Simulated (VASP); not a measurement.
# MoSe2 (P6_3/mmc) in VASP: settings compared, part 2 of 2

VASP 6.6.1. The steps go on from the part before.

### 3 Band structure, PBE, spin-orbit coupling, no magnetisation

File INCAR:

```
PREC = Accurate ; ENCUT = 520
EDIFF = 1E-6 ; ISMEAR = -1
SIGMA = 0.05 ; LREAL = F
LASPH = T ; NELM = 80
ALGO = Fast ; ISIF = 2
LWAVE = F ; LCHARG = F
MAGMOM = 0 0 0 0 0 0 0 0 0 0 0 0 0 0 0 0 0 0 ; LORBIT = 11
LSORBIT = T ; GGA_COMPAT = F
LMAXMIX = 4 ; GGA = PE
NBANDS = 68
```

File KPOINTS:

```
Automatic mesh
0
Gamma
  7 7 2
```

File POSCAR:

```
MoSe2
1.0
    3.2880000000      0.0000000000      0.0000000000
   -1.6440000000      2.8474915276      0.0000000000
    0.0000000000      0.0000000000     12.9000000000
Mo Se
2 4
Direct
    0.6666666667      0.3333333333      0.7500000000
    0.3333333333      0.6666666667      0.2500000000
    0.6666666667      0.3333333333      0.3750000000
    0.3333333333      0.6666666667      0.8750000000
    0.6666666667      0.3333333333      0.1250000000
    0.3333333333      0.6666666667      0.6250000000
```

File KPOINTS_OPT:

```
path GMKGALHA,LM,KH
20
line-mode
reciprocal
 0.0000000000  0.0000000000  0.0000000000  G
 0.5000000000  0.0000000000  0.0000000000  M

 0.5000000000  0.0000000000  0.0000000000  M
 0.3333333333  0.3333333333  0.0000000000  K

 0.3333333333  0.3333333333  0.0000000000  K
 0.0000000000  0.0000000000  0.0000000000  G

 0.0000000000  0.0000000000  0.0000000000  G
 0.0000000000  0.0000000000  0.5000000000  A

 0.0000000000  0.0000000000  0.5000000000  A
 0.5000000000  0.0000000000  0.5000000000  L

 0.5000000000  0.0000000000  0.5000000000  L
 0.3333333333  0.3333333333  0.5000000000  H

 0.3333333333  0.3333333333  0.5000000000  H
 0.0000000000  0.0000000000  0.5000000000  A

 0.5000000000  0.0000000000  0.5000000000  L
 0.5000000000  0.0000000000  0.0000000000  M

 0.3333333333  0.3333333333  0.0000000000  K
 0.3333333333  0.3333333333  0.5000000000  H
```

Potentials or basis: VASP PAW PBE potentials, release 64 (Mo_sv, Se).

Command:

```console
cat potpaw_PBE.64/Mo_sv/POTCAR potpaw_PBE.64/Se/POTCAR > POTCAR
mpirun -np 1 vasp_ncl > vasp.out
```

OUTCAR:

```text
PREC = Accurate
   ENCUT = 520
   EDIFF = 1E-6
   ISMEAR = -1
   LREAL = F
   LASPH = T
   NELM = 80
   ISIF = 2
   LORBIT = 11
   LSORBIT = T
   GGA = PE

 ion  position               nearest neighbor table
   1  0.667  0.333  0.750-   4 2.49   6 2.49   4 2.49   6 2.49   4 2.49   6 2.49
   2  0.333  0.667  0.250-   3 2.49   5 2.49   3 2.49   5 2.49   3 2.49   5 2.49
   3  0.667  0.333  0.375-   2 2.49   2 2.49   2 2.49
   4  0.333  0.667  0.875-   1 2.49   1 2.49   1 2.49
   5  0.667  0.333  0.125-   2 2.49   2 2.49   2 2.49
   6  0.333  0.667  0.625-   1 2.49   1 2.49   1 2.49

  LATTYP: Found a hexagonal cell.
 ALAT       =     3.2880000000
 C/A-ratio  =     3.9233576642

  Lattice vectors:

 A1 = (   3.2880000000,   0.0000000000,   0.0000000000)
 A2 = (  -1.6440000000,   2.8474915276,   0.0000000000)
 A3 = (   0.0000000000,   0.0000000000,  12.9000000000)

Analysis of symmetry for initial positions (statically):
=====================================================================
 Subroutine PRICEL returns:
 Original cell was already a primitive cell.

 Routine SETGRP: Setting up the symmetry group for a
 hexagonal supercell.

 Subroutine GETGRP returns: Found 24 space group operations
 (whereof 12 operations were pure point group operations)
 out of a pool of 24 trial point group operations.

The static configuration has the point symmetry D_3d.
 The point group associated with its full space group is D_6h.

Analysis of symmetry for dynamics (positions and initial velocities):
=====================================================================
 Subroutine PRICEL returns:
 Original cell was already a primitive cell.

 Routine SETGRP: Setting up the symmetry group for a
 hexagonal supercell.

 Subroutine GETGRP returns: Found 24 space group operations
[... 1279 lines left out ...]
 -----------------------------------------------------------------------------------
    total drift:                               -0.000000     -0.000000     -0.000000

  FREE ENERGIE OF THE ION-ELECTRON SYSTEM (eV)
  ---------------------------------------------------
  free  energy   TOTEN  =       -40.0011912490 eV

  energy  without entropy=      -40.0011869292  energy(sigma->0) =      -40.00118909

 Spin-Orbit-Coupling matrix elements

 Ion:    1  E_soc:     -0.1970157
 l=   1
     0.0000000    -0.0298952    -0.0298807
    -0.0298952     0.0000000    -0.0298952
    -0.0298807    -0.0298952     0.0000000
 l=   2
     0.0000000    -0.0005167     0.0000000    -0.0005167    -0.0026767
    -0.0005167     0.0000000    -0.0018104    -0.0004722    -0.0005167
     0.0000000    -0.0018104     0.0000000    -0.0018104     0.0000000
    -0.0005167    -0.0004722    -0.0018104     0.0000000    -0.0005167
    -0.0026767    -0.0005167     0.0000000    -0.0005167     0.0000000
 l=   3
     0.0000000     0.0000000     0.0000000     0.0000000     0.0000000     0.0000000     0.0000000
     0.0000000     0.0000000     0.0000000     0.0000000     0.0000000     0.0000000     0.0000000
     0.0000000     0.0000000     0.0000000     0.0000000     0.0000000     0.0000000     0.0000000
     0.0000000     0.0000000     0.0000000     0.0000000     0.0000000     0.0000000     0.0000000
[... 89 lines left out ...]
 l=   2
     0.0000000     0.0000009     0.0000000     0.0000009    -0.0000052
     0.0000009     0.0000000    -0.0000013     0.0000065     0.0000009
     0.0000000    -0.0000013     0.0000000    -0.0000013     0.0000000
     0.0000009     0.0000065    -0.0000013     0.0000000     0.0000009
    -0.0000052     0.0000009     0.0000000     0.0000009     0.0000000
 l=   3
     0.0000000     0.0000000     0.0000000     0.0000000     0.0000000     0.0000000     0.0000000
     0.0000000     0.0000000     0.0000000     0.0000000     0.0000000     0.0000000     0.0000000
     0.0000000     0.0000000     0.0000000     0.0000000     0.0000000     0.0000000     0.0000000
     0.0000000     0.0000000     0.0000000     0.0000000     0.0000000     0.0000000     0.0000000
     0.0000000     0.0000000     0.0000000     0.0000000     0.0000000     0.0000000     0.0000000
     0.0000000     0.0000000     0.0000000     0.0000000     0.0000000     0.0000000     0.0000000
     0.0000000     0.0000000     0.0000000     0.0000000     0.0000000     0.0000000     0.0000000

 total charge

# of ion       s       p       d       tot
------------------------------------------
    1        2.285   6.203   4.018  12.506
    2        2.285   6.203   4.018  12.506
    3        1.479   2.356   0.071   3.906
    4        1.479   2.356   0.071   3.906
    5        1.479   2.356   0.071   3.906
    6        1.479   2.356   0.071   3.906
--------------------------------------------------
tot         10.486  21.831   8.319  40.635

 magnetization (x)

# of ion       s       p       d       tot
------------------------------------------
    1        0.000   0.000  -0.000  -0.000
    2        0.000   0.000   0.000   0.000
    3        0.000  -0.000   0.000  -0.000
    4        0.000   0.000  -0.000  -0.000
    5        0.000   0.000  -0.000  -0.000
    6        0.000  -0.000   0.000  -0.000
--------------------------------------------------
tot          0.000  -0.000   0.000  -0.000

 magnetization (y)

# of ion       s       p       d       tot
------------------------------------------
    1       -0.000  -0.000   0.000  -0.000
    2       -0.000  -0.000   0.000  -0.000
    3       -0.000   0.000   0.000  -0.000
    4       -0.000  -0.000   0.000  -0.000
    5       -0.000  -0.000   0.000  -0.000
    6       -0.000   0.000   0.000  -0.000
--------------------------------------------------
tot         -0.000  -0.000   0.000  -0.000

 magnetization (z)

# of ion       s       p       d       tot
------------------------------------------
    1        0.000   0.000   0.000   0.000
    2        0.000   0.000   0.000   0.000
    3        0.000   0.000   0.000   0.000
    4        0.000   0.000   0.000   0.000
    5        0.000   0.000   0.000   0.000
    6        0.000   0.000   0.000   0.000
--------------------------------------------------
tot          0.000   0.000   0.000   0.000
```

stdout:

```text
POSCAR found type information on POSCAR MoSe
 POSCAR found :  2 types and       6 ions
 scaLAPACK will be used
 LDA part: xc-table for (Slater+PW92), standard interpolation
 POSCAR, INCAR and KPOINTS ok, starting setup
 FFT: planning ... GRIDC
 FFT: planning ... GRID_SOFT
 FFT: planning ... GRID
 WAVECAR not read
 entering main loop
 Start KPOINTS_OPT (optional k-point list driver)
k-point batch [1-16\180]
k-point batch [17-32\180]
k-point batch [33-48\180]
k-point batch [49-64\180]
k-point batch [65-80\180]
k-point batch [81-96\180]
k-point batch [97-112\180]
k-point batch [113-128\180]
k-point batch [129-144\180]
k-point batch [145-160\180]
k-point batch [161-176\180]
k-point batch [177-180\180]
```

Results:

- Free energy: -40.0012 eV
- Pressure: 8.4 GPa
- Largest force: 1.150 eV/Å
- Valence electrons inside the program's atomic spheres: Mo 12.51; Se 3.91

Forces in eV/Å, atoms in the order of the input:
```
Mo   0.000  0.000  0.000
Mo   0.000  0.000  0.000
Se   0.000  0.000  1.150
Se   0.000  0.000  1.150
Se   0.000  0.000 -1.150
Se   0.000  0.000 -1.150
```

Stress tensor (GPa, compression positive):
```
 6.53  0.00  0.00
 0.00  6.53  0.00
 0.00  0.00 12.03
```

Caveat: the cell's inner coordinates are idealised or old, which leaves forces on the atoms; this functional lacks dispersion, which binds the layers, so the pressure and a relaxed spacing across them are unreliable.

### 4 Band structure, LDA

File INCAR:

```
SYSTEM = MoSe2
ALGO     = Fast           ! electronic algorithm
EDIFF    = 1E-7           ! SCF threshold, eV
ENCUT    = 520            ! plane-wave cutoff, eV
GGA      = CA             ! functional
ISIF     = 2              ! what is computed and relaxed
ISMEAR   = -1             ! smearing method
LASPH    = .True.         ! aspherical terms in the spheres
LCHARG   = .False.        ! write CHGCAR
LMAXMIX  = 4              ! l up to which the mixer works
LREAL    = .False.        ! projectors in reciprocal space
LWAVE    = .False.        ! write WAVECAR
NBANDS   = 35             ! bands
NELM     = 80             ! most SCF steps
PREC     = Accurate       ! precision mode
SIGMA    = 0.05           ! smearing width, eV
```

File KPOINTS:

```
k-points
0
Gamma
  9 9 2
  0 0 0
```

POSCAR is that of step 3.

Edit KPOINTS_OPT of step 3 so:

```diff
@@ -1,3 +1,3 @@
 path GMKGALHA,LM,KH
-20
+15
 line-mode
```

Potentials or basis: VASP PAW LDA potentials, release 64 (Mo_sv, Se).

Command:

```console
cat potpaw_LDA.64/Mo_sv/POTCAR potpaw_LDA.64/Se/POTCAR > POTCAR
mpirun -np 1 vasp_std > vasp.out
```

The run converged. Its results:

| Quantity | Value |
| --- | --- |
| Free energy | -45.1967 eV |
| Pressure | 1.2 GPa |
| Largest force | 0.661 eV/Å |
| Band gap on the k mesh | 0.85 eV, indirect (least direct gap 1.37 eV) |
| Band gap along the path | 0.79 eV, indirect (least direct gap 1.37 eV) |

Forces in eV/Å, atoms in the order of the input:
```
Mo   0.000  0.000  0.000
Mo   0.000  0.000  0.000
Se   0.000  0.000  0.661
Se   0.000  0.000  0.661
Se   0.000  0.000 -0.661
Se   0.000  0.000 -0.661
```

Stress tensor (GPa, compression positive):
```
-0.61  0.00  0.00
 0.00 -0.61  0.00
 0.00  0.00  4.67
```

Levels at the corners of the path, in eV from the valence-band top:
```csv
point,band 22,band 23,band 24,band 25,band 26,band 27,band 28,band 29,band 30,band 31
Γ,-1.85,-1.85,-1.12,-0.87,0.00,2.38,2.38,2.43,2.43,2.68
M,-2.23,-1.41,-1.33,-1.23,-1.20,1.34,1.38,1.69,1.96,2.67
M,-2.23,-1.41,-1.33,-1.23,-1.20,1.34,1.38,1.69,1.96,2.67
K,-3.66,-2.45,-2.45,-0.70,-0.52,0.85,0.85,1.69,2.64,2.64
K,-3.66,-2.45,-2.45,-0.70,-0.52,0.85,0.85,1.69,2.64,2.64
Γ,-1.85,-1.85,-1.12,-0.87,0.00,2.38,2.38,2.43,2.43,2.68
Γ,-1.85,-1.85,-1.12,-0.87,0.00,2.38,2.38,2.43,2.43,2.68
A,-1.87,-1.87,-1.87,-0.20,-0.20,2.40,2.40,2.40,2.40,2.77
A,-1.87,-1.87,-1.87,-0.20,-0.20,2.40,2.40,2.40,2.40,2.77
L,-2.37,-1.31,-1.31,-1.27,-1.27,1.36,1.36,1.84,1.84,3.11
L,-2.37,-1.31,-1.31,-1.27,-1.27,1.36,1.36,1.84,1.84,3.11
H,-3.33,-2.60,-2.60,-0.62,-0.62,0.85,0.85,2.15,2.15,2.69
H,-3.33,-2.60,-2.60,-0.62,-0.62,0.85,0.85,2.15,2.15,2.69
A,-1.87,-1.87,-1.87,-0.20,-0.20,2.40,2.40,2.40,2.40,2.77
L,-2.37,-1.31,-1.31,-1.27,-1.27,1.36,1.36,1.84,1.84,3.11
M,-2.23,-1.41,-1.33,-1.23,-1.20,1.34,1.38,1.69,1.96,2.67
K,-3.66,-2.45,-2.45,-0.70,-0.52,0.85,0.85,1.69,2.64,2.64
H,-3.33,-2.60,-2.60,-0.62,-0.62,0.85,0.85,2.15,2.15,2.69
```

Caveat: the cell's inner coordinates are idealised or old, which leaves forces on the atoms. As with any semilocal functional, this LDA gap is likely too small.

### 5 Band structure, LDA, spin-orbit coupling, no magnetisation

File INCAR:

```
SYSTEM = MoSe2
PREC = Accurate ; ENCUT = 520
EDIFF = 1E-7 ; ISMEAR = -1
SIGMA = 0.05 ; LREAL = .FALSE.
LASPH = .TRUE. ; NELM = 100
ALGO = Normal ; ISIF = 2
LWAVE = .FALSE. ; LCHARG = .FALSE.
MAGMOM = 0 0 0 0 0 0 0 0 0 0 0 0 0 0 0 0 0 0 ; LORBIT = 11
LSORBIT = .TRUE. ; GGA_COMPAT = .FALSE.
LMAXMIX = 4
```

File KPOINTS:

```
regular mesh
0
G
  7 7 2
  0 0 0
```

POSCAR is that of step 4.

Edit KPOINTS_OPT of step 4 so:

```diff
@@ -1,3 +1,3 @@
 path GMKGALHA,LM,KH
-15
+20
 line-mode
```

Command:

```console
cat potpaw_LDA.64/Mo_sv/POTCAR potpaw_LDA.64/Se/POTCAR > POTCAR
mpirun -np 1 vasp_ncl > vasp.out
```

The run converged. Its results:

```
Free energy                                           : -45.4881 eV
Pressure                                              : 1.2 GPa
Largest force                                         : 0.667 eV/Å
Valence electrons inside the program's atomic spheres : Mo 12.52; Se 3.90
```

Forces on the atoms (eV/Å):
```
Mo   0.000  0.000  0.000
Mo   0.000  0.000  0.000
Se   0.000  0.000  0.667
Se   0.000  0.000  0.667
Se   0.000  0.000 -0.667
Se   0.000  0.000 -0.667
```

Stress tensor (GPa, compression positive):
```
-0.56  0.00  0.00
 0.00 -0.56  0.00
 0.00  0.00  4.69
```

Caveat: the cell's inner coordinates are idealised or old, which leaves forces on the atoms.

### 6 Band structure, PBEsol

File INCAR:

```
SYSTEM = MoSe2
PREC = Accurate
ENCUT = 520
EDIFF = 1E-7
ISMEAR = -1
SIGMA = 0.05
LREAL = .False.
LASPH = .True.
NELM = 100
ALGO = Normal
ISIF = 2
LWAVE = .False.
LCHARG = .False.
LMAXMIX = 4
GGA = PS
```

File KPOINTS:

```
Automatic mesh
0
Gamma
  9 9 2
  0 0 0
```

POSCAR is that of step 5.

Edit KPOINTS_OPT of step 5 so:

```diff
@@ -1,3 +1,3 @@
 path GMKGALHA,LM,KH
-20
+10
 line-mode
```

Potentials or basis: VASP PAW PBE potentials, release 64 (Mo_sv, Se).

Command:

```console
cat potpaw_PBE.64/Mo_sv/POTCAR potpaw_PBE.64/Se/POTCAR > POTCAR
mpirun -np 1 vasp_std > vasp.out
```

Results (log left out):

| Item | Value |
| --- | --- |
| Free energy | -43.1781 eV |
| Pressure | 3.6 GPa |
| Largest force | 0.848 eV/Å |
| Band gap on the k mesh | 0.87 eV, indirect (least direct gap 1.37 eV) |
| Band gap along the path | 0.81 eV, indirect (least direct gap 1.37 eV) |

Forces in eV/Å, atoms in the order of the input:
```
Mo   0.000  0.000  0.000
Mo   0.000  0.000  0.000
Se   0.000  0.000  0.848
Se   0.000  0.000  0.848
Se   0.000  0.000 -0.848
Se   0.000  0.000 -0.848
```

Stress tensor (GPa, compression positive):
```
1.63 0.00 0.00
0.00 1.63 0.00
0.00 0.00 7.42
```

Levels at the corners of the path, in eV from the valence-band top:
```csv
point,band 22,band 23,band 24,band 25,band 26,band 27,band 28,band 29,band 30,band 31
Γ,-1.84,-1.84,-1.11,-0.87,0.00,2.41,2.41,2.46,2.46,2.70
M,-2.24,-1.41,-1.35,-1.24,-1.21,1.36,1.40,1.72,1.99,2.70
M,-2.24,-1.41,-1.35,-1.24,-1.21,1.36,1.40,1.72,1.99,2.70
K,-3.68,-2.46,-2.46,-0.69,-0.51,0.87,0.87,1.71,2.67,2.70
K,-3.68,-2.46,-2.46,-0.69,-0.51,0.87,0.87,1.71,2.67,2.68
Γ,-1.84,-1.84,-1.11,-0.87,0.00,2.41,2.41,2.46,2.46,2.70
Γ,-1.84,-1.84,-1.11,-0.87,0.00,2.41,2.41,2.46,2.46,2.71
A,-1.86,-1.86,-1.86,-0.20,-0.20,2.42,2.42,2.42,2.42,2.80
A,-1.86,-1.86,-1.86,-0.20,-0.20,2.42,2.42,2.42,2.42,2.80
L,-2.38,-1.31,-1.31,-1.28,-1.28,1.38,1.38,1.86,1.86,3.13
L,-2.38,-1.31,-1.31,-1.28,-1.28,1.38,1.38,1.86,1.86,3.13
H,-3.35,-2.60,-2.60,-0.61,-0.61,0.87,0.87,2.17,2.17,2.72
H,-3.35,-2.60,-2.60,-0.61,-0.61,0.87,0.87,2.17,2.17,2.72
A,-1.86,-1.86,-1.86,-0.20,-0.20,2.42,2.42,2.42,2.42,2.80
L,-2.38,-1.31,-1.31,-1.28,-1.28,1.38,1.38,1.86,1.86,3.13
M,-2.24,-1.41,-1.35,-1.24,-1.21,1.36,1.40,1.72,1.99,2.70
K,-3.68,-2.46,-2.46,-0.69,-0.51,0.87,0.87,1.71,2.67,2.69
H,-3.35,-2.60,-2.60,-0.61,-0.61,0.87,0.87,2.17,2.17,2.72
```

Caveat: the PAW data sets were made with another functional, which shifts forces and pressure a little; the cell's inner coordinates are idealised or old, which leaves forces on the atoms; this functional lacks dispersion, which binds the layers, so the pressure and a relaxed spacing across them are unreliable.

### 7 Overview

| level | potentials or basis | spin | k mesh | gap on the mesh (eV) | pressure (GPa) | largest force (eV/Å) |
| --- | --- | --- | --- | --- | --- | --- |
| PBE | VASP PAW PBE potentials, release 64 (Mo_sv, Se) | off | 9 × 9 × 2 | 0.88 | - | - |
| PBE | VASP PAW PBE potentials, release 64 (Mo_sv, Se) | SOC, no magnetisation | 7 × 7 × 2 | - | 8.4 | 1.15 |
| LDA | VASP PAW LDA potentials, release 64 (Mo_sv, Se) | off | 9 × 9 × 2 | 0.85 | 1.2 | 0.66 |
| LDA | VASP PAW LDA potentials, release 64 (Mo_sv, Se) | SOC, no magnetisation | 7 × 7 × 2 | - | 1.2 | 0.67 |
| PBEsol | VASP PAW PBE potentials, release 64 (Mo_sv, Se) | off | 9 × 9 × 2 | 0.87 | 3.6 | 0.85 |

Alike in all rows: task band structure; cell as given; cutoff (eV) 520; smearing fermi-dirac 0.05 eV.

Caveats: the cell's inner coordinates are idealised or old, which leaves forces on the atoms; this functional lacks dispersion, which binds the layers, so the pressure and a relaxed spacing across them are unreliable (some runs); the PAW data sets were made with another functional, which shifts forces and pressure a little (some runs).

Absolute energies hang on the potentials; compare differences alone.
